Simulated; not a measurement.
NiI2:

```xyz
3
Lattice="1.9460 1.1235 6.5447 -1.9460 1.1235 6.5447 0.0000 -2.2470 6.5447" Properties=species:S:1:pos:R:3 pbc="T T T"
I     0.0000    0.0000   14.7255
I     0.0000    0.0000    4.9085
Ni    0.0000    0.0000    0.0000
```

Program: an electronic-structure code. Alike in all runs: potentials or basis all-electron LAPW, scalar-relativistic; spin collinear, ferromagnetic start; cell as given; k mesh 8 × 8 × 8; smearing fermi-dirac 0.05 eV.

**Question.** Order these runs on this cell by their pressure, lowest first.
A. level LDA; cutoff (eV) 224; basis error allowed 0.002 eV/atom
B. level PBEsol; cutoff (eV) 243; basis error allowed 0.001 eV/atom
C. level r2SCAN; cutoff (eV) 223; basis error allowed 0.002 eV/atom

**Answer.** A (-5.6 GPa), B (-3.4 GPa), C (0.2 GPa).

Run times: 3 timed runs behind this (inputs of 3 atoms) needed 33 to 45 s of wall time each, on 4 threads of Arm Neoverse V1. The hosts were shared with other jobs. The program was a development build.
